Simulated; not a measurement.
The system is Te2Pd (Merenskyite).

```xyz
3
Lattice="4.0365 0.0000 0.0000 -2.0183 3.4957 0.0000 0.0000 0.0000 5.1262" Properties=species:S:1:pos:R:3 pbc="T T T"
Te    2.0183    1.1652    3.8446
Te    0.0000    2.3305    1.2815
Pd    0.0000    0.0000    0.0000
```

| Quantity | Value |
| --- | --- |
| Program | unnamed code |
| Task | relaxation of cell and atoms |
| Functional | RPBE |
| Dispersion | D4 |
| Potentials or basis | built-in PAW |
| Cutoff | 420 eV (not typed: the program's choice for these potentials) |
| k mesh | 8 × 8 × 5 |
| Occupations | fermi-dirac, width 0.05 eV |
| Spin | no spin polarisation |

At the start: volume 24.11 Å³/atom.

Problem. Where does the relaxation end?

Solution. It ends after 6 steps and the volume is 23.45 Å³/atom (-2.8 %); space group P-3m1 (No. 164, to 0.05 Å).

Step by step:
```tsv
step	energy change (eV)	largest force (eV/Å)	volume (Å³)
1	0.0000	1.0864	72.33
2	-0.0849	0.6199	71.67
3	-0.1333	0.0345	70.90
4	-0.1349	0.0087	70.17
5	-0.1349	0.0013	70.34
6	-0.1344	0.0013	70.34
```

Final structure:
```xyz
3
Lattice="4.0256 0.0000 0.0000 -2.0128 3.4862 0.0000 0.0000 0.0000 5.0118" Properties=species:S:1:pos:R:3 pbc="T T T"
Te    2.0128    1.1621    3.6275
Te    0.0000    2.3242    1.3843
Pd    0.0000    0.0000    0.0000
```

Caveat: the plane-wave basis is chosen anew once the cell has moved, so the energies of steps on either side of that aren't comparable; the PAW data sets come from PBE, with cores solved anew for the run's functional, which leaves a small shift of forces and pressure.

Run time: the RPBE+D4 cell relaxation behind this (3 atoms in its input) took 54 s of wall time on 2 threads of Intel Xeon at 2.5 GHz (Skylake/Cascade Lake), with a peak memory of 0.43 GiB. Command: `dft run input.yaml --threads 2 --pin off --max-ram 5632MiB --backend cpu --events-out ev --progress --plain --runs-dir out`. The host was shared, and the program was a development build.
